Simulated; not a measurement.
# Random displacements in LiNbO3

The calculation used an electronic-structure code, DFT r2SCAN, scalar-relativistic, plane waves, PAW. Settings: plane waves to 500 eV, k-mesh 6×6×6 (Γ-centred), Gaussian smearing 0.05 eV. No spin polarisation. Energies are free energies at this smearing, counted from the undisturbed cell; pressure is positive in compression.

The starting cell (relaxed at this level; this form isn't the usual structure):

```
Li Nb O
1.0
     2.59239    1.49672    4.56282
    -2.59239    1.49672    4.56282
     0.00000   -2.99343    4.56282
Li Nb O
2 2 6
Direct
  0.25000 0.25000 0.25000
  0.75000 0.75000 0.75000
  0.00000 0.00000 0.00000
  0.50000 0.50000 0.50000
  0.12848 0.37152 0.75000
  0.75000 0.12848 0.37152
  0.37152 0.75000 0.12848
  0.87152 0.62848 0.25000
  0.25000 0.87152 0.62848
  0.62848 0.25000 0.87152
```

After a displacement of all atoms with no net shift and a strain of the cell, the run gives ΔE = 217.2 meV/atom; stress (xx, yy, zz, yz, xz, xy; compression positive) (-11.64, 20.58, 10.29, 9.13, -13.68, -7.19) GPa; gap on the mesh 2.53 eV.

| atom | Fx (eV/Å) | Fy | Fz |
| --- | --- | --- | --- |
| Li1 | -0.067 | 0.657 | -0.060 |
| Li2 | 0.517 | -1.015 | 0.050 |
| Nb3 | -0.068 | 2.776 | -2.029 |
| Nb4 | -0.609 | -1.918 | 1.937 |
| O5 | 0.344 | 0.928 | 1.121 |
| O6 | -0.857 | -0.639 | 0.571 |
| O7 | -0.984 | 1.575 | -1.750 |
| O8 | 0.976 | -1.128 | -1.334 |
| O9 | 0.329 | -0.866 | 1.490 |
| O10 | 0.420 | -0.371 | 0.002 |

(1) Which displacements (Å, in the unstrained cell) and strain were applied?

## Answers

(1)
| atom | ux | uy | uz |
| --- | --- | --- | --- |
| Li1 | -0.01 | -0.05 | 0.01 |
| Li2 | 0.01 | 0.14 | 0.01 |
| Nb3 | 0.00 | -0.01 | 0.02 |
| Nb4 | 0.05 | 0.04 | -0.10 |
| O5 | -0.11 | -0.03 | 0.04 |
| O6 | 0.05 | 0.02 | -0.03 |
| O7 | 0.05 | -0.13 | 0.06 |
| O8 | -0.05 | -0.07 | 0.03 |
| O9 | -0.03 | 0.02 | -0.05 |
| O10 | 0.04 | 0.06 | 0.01 |
Strain (Voigt, engineering shear): (0.0783, -0.0387, -0.0311, -0.0438, 0.1242, 0.0770).

Cost: 1 run of about 0.98 core-minutes, on Intel Xeon Platinum 8488C (Sapphire Rapids) (shared hosts).